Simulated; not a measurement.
A run of the program is set up as follows.

The input input.yaml:

```yaml
crystal:
  lattice:
    - [3.7095306533, 0.0, 0.0]
    - [0.0, 3.7095306533, 0.0]
    - [0.0, 0.0, 3.7095306533]
  atoms:
    - { symbol: Co, position: [0.5, 0.5, 0.5], spin: 2.0 }
    - { symbol: Co, position: [0.0, 0.0, 0.5], spin: 2.0 }
    - { symbol: Co, position: [0.0, 0.5, 0.0], spin: 2.0 }
    - { symbol: Co, position: [0.5, 0.0, 0.0], spin: 2.0 }
    - { symbol: "N", position: [0.0, 0.0, 0.0] }
hamiltonian:
  xc: pbe
  pseudopotentials: { kind: paw }
magnetization:
  spin_polarized: true
kpoints:
  mp_grid: { grid: [7, 7, 7] }
scf:
  occupations: { method: fermi_dirac, width: 0.05 }
output:
  forces: true
  stress: true
  eigenvalues: true
```

Potentials or basis: built-in PAW.

The run is started by

```bash
$ dft run input.yaml --threads 2 --pin off --max-ram 5120MiB --backend cpu --events-out ev --progress --plain --runs-dir out
```

Q: Estimate the band gap on the k mesh.

A: None (metal or under the smearing width).

Q: Estimate the net moment.

A: 6.24 μB per cell.

Q: What does it give for the absolute moment?

A: 6.65 μB per cell.

 With open d or f shells a metallic result of PBE can be an artefact of self-interaction; +U or a hybrid may open a gap.

The PBE single point behind this (5 atoms in its input) needed 8.1 s of wall time on 2 threads of Arm Neoverse V1, with a peak memory of 0.43 GiB. The host was shared with other jobs. The program was a development build.
